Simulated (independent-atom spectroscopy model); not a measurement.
AlCr₃B₄: neutron scattering length density

Material: AlCr₃B₄, density 5.299 g/cm³ (from a cell in the Crystallography Open Database). Calculated from tabulated bound coherent scattering lengths (real part) and cross sections, with absorption scaled as 1/v; nuclear scattering only.

Input settings:

```yaml
task: "neutron"
elements: ["Al", "Cr", "B"]
counts: [1, 3, 4]
density: 5.299   # g/cm^3
wavelength: 10.0   # A
hydrogen: "none present"
```

Wavelength 10 Å.

```
Scattering length density                                : 5.02 × 10⁻⁶ Å⁻²
Absorption coefficient                                   : 241 cm⁻¹
Incoherent coefficient                                   : 0.173 cm⁻¹
N × coherent cross section (no crystal structure)        : 0.291 cm⁻¹
1/e length, absorption and incoherent                    : 0.0414 mm
X-ray scattering length density at Cu Kα (rₑNΣf₁, Henke) : 41.7 × 10⁻⁶ Å⁻²
```
